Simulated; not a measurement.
Polymorphs of CuSe₂

Theory: DFT r2SCAN, scalar-relativistic, plane waves, PAW. All cells share a 500 eV cutoff and Γ-centred k meshes spaced at most 0.3 Å⁻¹ (0.19 for metals, 2π included).

These are static lattice energies at zero pressure. The comparison covers the computed candidates alone. For metals, differences of a few meV/atom aren't resolved. No run is spin-polarised.

| # | started from | space group | atoms | V (Å³/atom) | ΔE (meV/atom) | gap on mesh (eV) |
| --- | --- | --- | --- | --- | --- | --- |
| 1 | database cell | Pnnm (No. 58) | 6 | 19.6 | 0 | 0.00 |
| 2 | database cell | Pa-3 (No. 205) | 12 | 19.2 | 8 | 0.00 |

The lowest structure: Space group Pnnm (No. 58), orthorhombic, a = 5.043 Å, b = 6.175 Å, c = 3.769 Å. Cu has 6 Se at 2.56 Å; around Se lie 1 Se at 2.34 Å and 3 Cu at 2.56 Å. Its energy against the elements is -0.13 eV/atom. Formation energies are uncorrected and refer to the lowest elemental structures computed at the same level.

```xyz
6
Lattice="5.0426 0.0000 0.0000 0.0000 6.1749 0.0000 0.0000 0.0000 3.7694" Properties=species:S:1:pos:R:3 pbc="T T T"
Cu    0.0000    0.0000    0.0000
Cu    2.5213    3.0875    1.8847
Se    0.9322    2.3812    0.0000
Se    4.1104    3.7937    0.0000
Se    3.4535    0.7063    1.8847
Se    1.5891    5.4686    1.8847
```

The second: Space group Pa-3 (No. 205), cubic, a = 6.132 Å. Cu has 6 Se at 2.57 Å; around Se lie 1 Se at 2.34 Å and 3 Cu at 2.57 Å.

Cost: 7 of the runs behind this needed 11 s to 10 min of wall time each (median 33 s), on 1 to 4 threads of Arm Neoverse V1 or Intel Xeon Platinum 8259CL (Skylake/Cascade Lake), where recorded. Launch command of the longest: `dft run input.yaml --threads 1 --pin off --max-ram 2560MiB --backend cpu --events-out ev --progress --plain --runs-dir out`. Some hosts were shared, so the times are rough. The program was a development build.
